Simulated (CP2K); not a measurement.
## Sn2Ir in CP2K: convergence with cutoff ry

Crystal: Sn2Ir.

```xyz
3
Lattice="4.4816 0.0000 0.0000 2.2408 3.8812 0.0000 2.2408 1.2937 3.6592" Properties=species:S:1:pos:R:3 pbc="T T T"
Ir    0.1772    0.0051    0.0515
Sn    6.6895    3.8045    2.7436
Sn    2.1437    1.3947    0.7799
```

The cell isn't the ideal one: atoms moved at random, drawn with an rms of 0.1 Å.

```yaml
Program: CP2K 2026.2
Task: single point
Functional: PBEsol
Potentials_or_basis: POTENTIAL_UZH Ir GTH-PBE-q17, Sn GTH-PBE-q4; DZVP-MOLOPT-PBE-GTH basis
Density_cutoff: 1225 eV
k_mesh: 6 × 6 × 6
Occupations: fermi-dirac, width 0.05 eV
Spin: no spin polarisation
```

These are the settings of the first run; the series varies cutoff ry, with any setting tied to it.

Hardware: 1 thread of Intel(R) Xeon(R) Platinum 8488C (Sapphire Rapids), on a shared host.

```csv
cutoff ry,"energy less the tightest run, at zero smearing (meV/atom)",pressure (GPa),largest force (eV/Å),SCF cycles,CPU time (s),peak memory (GiB)
90 Ry,-70.85,12.57,-,16,50,0.27
140 Ry,-0.71,10.47,2.393,16,53,0.28
190 Ry,-0.10,10.48,2.398,16,52,0.3
250 Ry,0.00,10.48,2.397,16,53,0.32
320 Ry,0.00,10.48,2.399,16,59,0.36
380 Ry,0.00,10.48,2.399,16,55,0.36
450 Ry,0.00,10.48,2.399,16,59,0.4
560 Ry,0.00,10.48,2.399,16,60,0.43
720 Ry,0.00,10.48,2.399,16,62,0.52
```

Against the tightest run, the energy stays within 1 meV/atom from 140 Ry on; the pressure stays within 0.1 GPa from 140 Ry on; the largest force stays within 0.005 eV/Å from 190 Ry on. The tightest run that finished is the yardstick and may itself not be fully converged.

Caveat, for the tightest run too: the potentials were made for another functional, which shifts forces and pressure; the basis of atomic orbitals isn't converged, which shifts pressures, moduli and gaps. The run has no spin-orbit coupling, so splittings on Ir are missing.
